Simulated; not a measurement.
## Is this Cr₃B₄ structure a true minimum?

It was relaxed at this level from a cell as deposited in COD.

Method: DFT PBE, scalar-relativistic, plane waves, PAW. Cutoff 420 eV; k points 18×18×18 on the computed 7-atom cell (Γ-centred); Gaussian smearing, width 0.10 eV; no spin polarisation.

The cell below (7 atoms, space group Immm (No. 71)) is relaxed within its symmetry.

```
Cr B
1.0
    -1.45922    1.46924    6.50889
     1.45922   -1.46924    6.50889
     1.45922    1.46924   -6.50889
Cr B
3 4
Cartesian
  0.0000 0.0000 10.5985
  0.0000 0.0000 2.4193
  0.0000 1.4692 0.0000
  0.0000 0.0000 8.3315
  0.0000 0.0000 4.6863
  1.4592 0.0000 0.8645
  0.0000 1.4692 5.6444
```

For the test it was strained at random (σ = 1.5 % a component), the atoms were moved at random (σ = 0.15 Å), and all was relaxed again on a coarse 8×8×8 mesh (in the run’s order of axes) with 0.20 eV smearing, with no symmetry imposed.

Trial moments died out on the coarse mesh, so the last step has no spin; another magnetic start might hold.

Problem. Does it come back?

Solution. It returns, within 1 meV/atom of the unmoved cell on that mesh and with the same symmetry when read at 0.1 Å. So it is stable against the distortions that fit this cell and that this random move excites. Modes that don't fit the cell aren't tested.

Wall-clock times with 7 atoms in the input, where recorded: PBE single point (2 runs), 3.9 to 44 s each; PBE cell relaxation (2 runs), 1.9 to 2.3 min each. They ran on 4 threads of AMD EPYC 7R43 (Zen 3). This isn't a like-for-like benchmark. The hosts were shared, so the times are rough. The program was a development build.
